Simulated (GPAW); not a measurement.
The system is TaSe2.

```
Ta Se
1.0
     3.50985    0.00000    0.00000
    -1.75492    3.03962    0.00000
     0.00000    0.00000    6.59960
Ta Se
1 2
Direct
  0.00000 0.00000 0.00000
  0.33333 0.66667 0.24661
  0.66667 0.33333 0.75339
```

The cell is a database's computed one.

```yaml
Program: GPAW 26.7.0
Task: relaxation of cell and atoms
Functional: RPBE
Potentials_or_basis: the program's PAW data sets (release 1.2.1) made for this functional
Cutoff: 600 eV
Basis: pw
k_mesh: 9 × 9 × 4
Occupations: fermi-dirac, width 0.05 eV
Spin: no spin polarisation
```

At the start: pressure 3.8 GPa; volume 23.47 Å³/atom.

Task: Where does the relaxation end?

Result: Over 15 steps the energy falls by 31.2 meV/atom and the volume is 29.88 Å³/atom (+27.3 %); space group P-3m1 (No. 164, to 0.05 Å).

The path:
| step | energy change (eV) | largest force (eV/Å) | pressure (GPa) | volume (Å³) |
| --- | --- | --- | --- | --- |
| 1 | 0.0000 | 0.4436 | 3.76 | 70.41 |
| 2 | -0.0161 | 0.2275 | 2.49 | 70.96 |
| 3 | -0.0277 | 0.1211 | 0.44 | 72.00 |
| 4 | -0.0285 | 0.1422 | 0.29 | 72.15 |
| 5 | -0.0368 | 0.2562 | -0.70 | 73.85 |
| 6 | -0.0467 | 0.2771 | -1.29 | 76.10 |
| 7 | -0.0600 | 0.1450 | -1.35 | 79.82 |
| 8 | -0.0651 | 0.0151 | -0.85 | 81.55 |
| 9 | -0.0685 | 0.1099 | -0.37 | 81.88 |
| 10 | -0.0745 | 0.2114 | 0.40 | 81.87 |
| 11 | -0.0805 | 0.2223 | 0.84 | 82.09 |
| 12 | -0.0872 | 0.1432 | 0.84 | 83.41 |
| 13 | -0.0913 | 0.0494 | 0.46 | 85.67 |
| 14 | -0.0931 | 0.0084 | 0.13 | 88.08 |
| 15 | -0.0935 | 0.0052 | 0.03 | 89.65 |

Final structure:
```
Ta Se
1.0
     3.53987    0.00000    0.00000
    -1.76993    3.06561    0.00000
     0.00000    0.00000    8.26140
Ta Se
1 2
Direct
  0.00000 0.00000 0.00000
  0.33333 0.66667 0.20017
  0.66667 0.33333 0.79983
```

Caveat: the real-space grid changes only in steps as the cell moves; the volume moved by over 15 % at a fixed basis, so the end points are rough; this functional lacks dispersion, which binds the layers, so the pressure and a relaxed spacing across them are unreliable, and here the layers came unbound.

Timing: the RPBE cell relaxation behind this (3 atoms in its input) took 10 min on one thread of Arm Neoverse V2. The host was shared with other jobs, which can slow a run.
